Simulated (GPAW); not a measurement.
# SrB6 (Pm-3m) in GPAW: settings compared, part 2 of 2

GPAW 26.7.0. Earlier steps stand in the parts before.

## (3) Single point, TB-mBJ

The input, run.py:

```python
from ase import Atoms
from ase.dft.bandgap import bandgap
from ase.io import write
from gpaw import GPAW, PW

atoms = Atoms(['Sr', 'B', 'B', 'B', 'B', 'B', 'B'],
              cell=[[4.19, 0.0, 0.0],
                    [0.0, 4.19, 0.0],
                    [0.0, 0.0, 4.19]],
              scaled_positions=[[0.0, 0.0, 0.0],
                                [0.5, 0.793, 0.5],
                                [0.5, 0.207, 0.5],
                                [0.793, 0.5, 0.5],
                                [0.207, 0.5, 0.5],
                                [0.5, 0.5, 0.793],
                                [0.5, 0.5, 0.207]],
              pbc=True)

calc = GPAW(mode=PW(800),
            xc='TB09',
            kpts={'size': (6, 6, 6), 'gamma': True},
            occupations={'name': 'fermi-dirac', 'width': 0.05},
            nbands=29,
            convergence={'density': 1e-05, 'energy': 1e-05},
            eigensolver='cg',
            maxiter=150,
            txt='gpaw.txt')
atoms.calc = calc
energy = atoms.get_potential_energy()
calc.write('gs.gpw')
write('result.traj', atoms)
print('Fermi level:', round(calc.get_fermi_level(), 4), 'eV')
print(f'Gap: {bandgap(calc)[0]:.4f} eV, direct: {bandgap(calc, direct=True)[0]:.4f} eV')
```

Potentials or basis: GPAW PAW data sets for LDA (gpaw-data 1.2.1), pw.

On the command line:

```bash
> OMP_NUM_THREADS=1 python run.py
```

gpaw.txt:

```text
___ ___ ___ _ _ _
 |   |   |_  | | | |
 | | | | | . | | | |
 |__ |  _|___|_____|  26.7.0
 |___|_|

Input parameters:
  convergence: {density: 1e-05,
                energy: 1e-05}
  eigensolver: cg
  kpts: {gamma: True,
         size: (6, 6, 6)}
  maxiter: 150
  mode: {ecut: 800.0,
         name: pw}
  nbands: 29
  occupations: {name: fermi-dirac,
                width: 0.05}
  xc: TB09

System changes: positions, numbers, cell, pbc, initial_charges, initial_magmoms

Initialize ...

species:
  Sr:
    name:    Strontium
    Z:       38.0
    valence: 10
    core:    28
    charge:  0.0  # [|e|]
    compensation charges:
      type: gauss
      rc: 0.40  # [Å]
      lmax: 2
    cutoffs:
      filter: 2.39  # [Å]
      core: 1.85  # [Å]
    projectors
    | kind |    occ | energy [eV] | rcut [Å] |
    |------|--------|-------------|----------|
    |   4s |  2.000 |     -40.901 |    1.291 |
    |   5s |  2.000 |      -3.641 |    1.291 |
    |   4p |  6.000 |     -22.864 |    1.291 |
    |    p |        |       4.348 |    1.291 |
    |    d |        |       0.000 |    1.254 |

    Using partial waves for Sr as LCAO basis

  B:
    name:    Boron
    Z:       5.0
    valence: 3
    core:    2
    charge:  0.0  # [|e|]
    compensation charges:
      type: gauss
      rc: 0.20  # [Å]
      lmax: 2
    cutoffs:
      filter: 1.14  # [Å]
      core: 1.42  # [Å]
    projectors
    | kind |    occ | energy [eV] | rcut [Å] |
    |------|--------|-------------|----------|
    |   2s |  2.000 |      -9.383 |    0.635 |
    |   2p |  1.000 |      -3.714 |    0.635 |
    |    s |        |      17.828 |    0.635 |
    |    p |        |      23.498 |    0.635 |
    |    d |        |       0.000 |    0.635 |

    Using partial waves for B as LCAO basis

Reference energy: -90372.420768  # eV

Spin-paired calculation

Convergence criteria:
 Maximum [total energy] change in last 3 cyles: 1e-05 eV / valence electron
 Maximum integral of absolute [dens]ity change: 1e-05 electrons / valence electron
 Maximum integral of absolute [eigenst]ate change: 4e-08 eV^2 / valence electron
 Maximum number of scf [iter]ations: 150
 (Square brackets indicate name in SCF output, whereas a 'c' in
 the SCF output indicates the quantity has converged.)

Symmetries present (total): 48

  ( 1  0  0)  ( 1  0  0)  ( 1  0  0)  ( 1  0  0)  ( 1  0  0)  ( 1  0  0)
  ( 0  1  0)  ( 0  1  0)  ( 0  0  1)  ( 0  0  1)  ( 0  0 -1)  ( 0  0 -1)
  ( 0  0  1)  ( 0  0 -1)  ( 0  1  0)  ( 0 -1  0)  ( 0  1  0)  ( 0 -1  0)

  ( 1  0  0)  ( 1  0  0)  ( 0  1  0)  ( 0  1  0)  ( 0  1  0)  ( 0  1  0)
  ( 0 -1  0)  ( 0 -1  0)  ( 1  0  0)  ( 1  0  0)  ( 0  0  1)  ( 0  0  1)
  ( 0  0  1)  ( 0  0 -1)  ( 0  0  1)  ( 0  0 -1)  ( 1  0  0)  (-1  0  0)
[... 48 lines left out ...]
    Improved wavefunction reuse through dual PAW basis

Occupation numbers: Fermi-Dirac:
  width: 0.0500  # eV

Eigensolver
   CG(niter=4, rtol=3.0e-01)

Densities:
  Coarse grid: 28*28*28 grid
  Fine grid: 56*56*56 grid
  Total Charge: 0.000000

Density mixing:
  Method: separate
  Backend: msr1
  Linear mixing parameter: 0.05
  old densities: 10
  Width of damping distribution: 1.1
  Damping of long wavelength oscillations: 20

Hamiltonian:
  XC and Coulomb potentials evaluated on a 56*56*56 grid
  Using the TB09 Exchange-Correlation functional
  External potential:
    NoExternalPotential

XC parameters: TB09 with 2 nearest neighbor stencil

Number of atoms: 7
Number of atomic orbitals: 29
Number of bands in calculation: 29
Number of valence electrons: 28
Bands to converge: occupied

... initialized

Initializing position-dependent things.

Density initialized from atomic densities
Creating initial wave functions:
  29 bands from LCAO basis set

    .---------.
   /|         |
  / |         |
 *  |  BB     |
 |  |B    B   |
 |  .--B------.
 | /         /
 |/         /
 Sr--------*

Atomic positions and initial magnetic moments

Positions:
   0 Sr     0.000000    0.000000    0.000000    ( 0.0000,  0.0000,  0.0000)
   1 B      2.095000    3.322670    2.095000    ( 0.0000,  0.0000,  0.0000)
   2 B      2.095000    0.867330    2.095000    ( 0.0000,  0.0000,  0.0000)
   3 B      3.322670    2.095000    2.095000    ( 0.0000,  0.0000,  0.0000)
   4 B      0.867330    2.095000    2.095000    ( 0.0000,  0.0000,  0.0000)
   5 B      2.095000    2.095000    3.322670    ( 0.0000,  0.0000,  0.0000)
   6 B      2.095000    2.095000    0.867330    ( 0.0000,  0.0000,  0.0000)

Unit cell:
           periodic     x           y           z      points  spacing
  1. axis:    yes    4.190000    0.000000    0.000000    28     0.1496
  2. axis:    yes    0.000000    4.190000    0.000000    28     0.1496
  3. axis:    yes    0.000000    0.000000    4.190000    28     0.1496

  Lengths:   4.190000   4.190000   4.190000
  Angles:   90.000000  90.000000  90.000000

Effective grid spacing dv^(1/3) = 0.1496

iter:   1  3325.934192
iter:   2  3324.743131   +1.20  -0.90
iter:   3  3361.803272   +0.85  -0.86
iter:   4  3345.011867   +0.70  -0.72
iter:   5  3360.331007   +0.28  -1.23
iter:   6  3349.804250   +0.13  -1.15
iter:   7  3347.789966   -0.29  -1.49
iter:   8  3347.114106   -1.18  -1.37
iter:   9  3340.128705   -0.69  -1.47
iter:  10  3342.107621   -1.04  -2.05
iter:  11  3341.804151   -1.62  -1.97
iter:  12  3341.124426   -2.23  -1.94
iter:  13  3338.691285   -1.50  -2.01
iter:  14  3339.110177   -1.98  -2.49
iter:  15  3339.019942   -2.74  -2.70
iter:  16  3339.051692   -3.59  -3.62
iter:  17  3339.025311   -4.30  -3.54
iter:  18  3339.017402   -4.90  -3.56
iter:  19  3338.996727   -5.37  -3.63
iter:  20  3338.992470   -5.47  -4.18
iter:  21  3338.989531   -6.19  -4.25
iter:  22  3338.987683   -6.37  -4.86
iter:  23  3338.987653   -7.12  -4.86
iter:  24  3338.986203   -7.27  -5.07c
iter:  25  3338.986378   -7.80c -5.60c
iter:  26  3338.986250c  -8.58c -5.62c

Converged after 26 iterations.

Dipole moment: (-0.000000, -0.000000, -0.000000) |e|*Ang

Energy contributions relative to reference atoms: (reference = -90372.420768)

Kinetic:        +24.102507
Potential:      -12.936464
External:        +0.000000
XC:            +3328.710591
Entropy (-ST):   -0.000169
Local:           -0.890300
SIC:             +0.000000
--------------------------
Free energy:   +3338.986165
Extrapolated:  +3338.986250

Showing only first 2 kpts
 Kpt  Band  Eigenvalues  Occupancy
  0    12      6.75773    1.99999
  0    13      6.75773    1.99999
  0    14     10.42251    0.00000
  0    15     10.42251    0.00000

  1    12      6.19996    2.00000
  1    13      6.83750    1.99993
  1    14      9.18589    0.00000
  1    15     11.03233    0.00000

Fermi level: 7.35214

Gap: 0.470 eV
Transition (v -> c):
  (s=0, k=10, n=13, [0.50, 0.00, 0.00]) -> (s=0, k=10, n=14, [0.50, 0.00, 0.00])
No difference between direct/indirect transitions
Writing to gs.gpw (mode='')
```

stdout:

```text
Fermi level: 7.3521 eV
Gap: 0.4705 eV, direct: 0.4705 eV
```

Wall time 1.8 min (1 thread of Arm Neoverse V2, shared host); peak memory 0.3 GiB.

What came out:

| Item | Value |
| --- | --- |
| Band gap on the k mesh | 0.47 eV, direct |

Levels at points of the mesh, in eV from the valence-band top:
| k point | band 10 | band 11 | band 12 | band 13 | band 14 | band 15 | band 16 | band 17 | band 18 | band 19 |
| --- | --- | --- | --- | --- | --- | --- | --- | --- | --- | --- |
| (0.00, 0.00, 0.00) | -5.29 | -5.29 | -0.35 | -0.35 | -0.35 | 3.31 | 3.31 | 3.31 | 4.43 | 4.43 |
| (0.50, 0.00, 0.00) | -4.95 | -2.03 | -2.03 | -1.75 | 0.00 | 0.47 | 3.83 | 3.83 | 4.90 | 5.07 |
| (0.50, 0.50, 0.00) | -4.41 | -2.54 | -2.54 | -1.49 | -1.49 | 3.84 | 3.84 | 5.23 | 5.49 | 5.98 |
| (0.50, 0.50, 0.50) | -3.60 | -3.60 | -1.17 | -1.17 | -1.17 | 5.30 | 5.87 | 6.63 | 6.63 | 6.63 |

Caveat: a model potential gives levels but no total energy.

## (4) Comparison with measurements

Step 3. Against the measured gap of SrB6, 1.15 eV (“Bulk Band Gaps in Divalent Hexaborides”, 2001, arxiv:cond-mat/0107429), the calculated 0.47 eV is off by -0.68 eV. Spin-orbit coupling on Sr is left out. The value is that of TB-mBJ on a finite k mesh, which can miss the band edges, without temperature or zero-point motion.
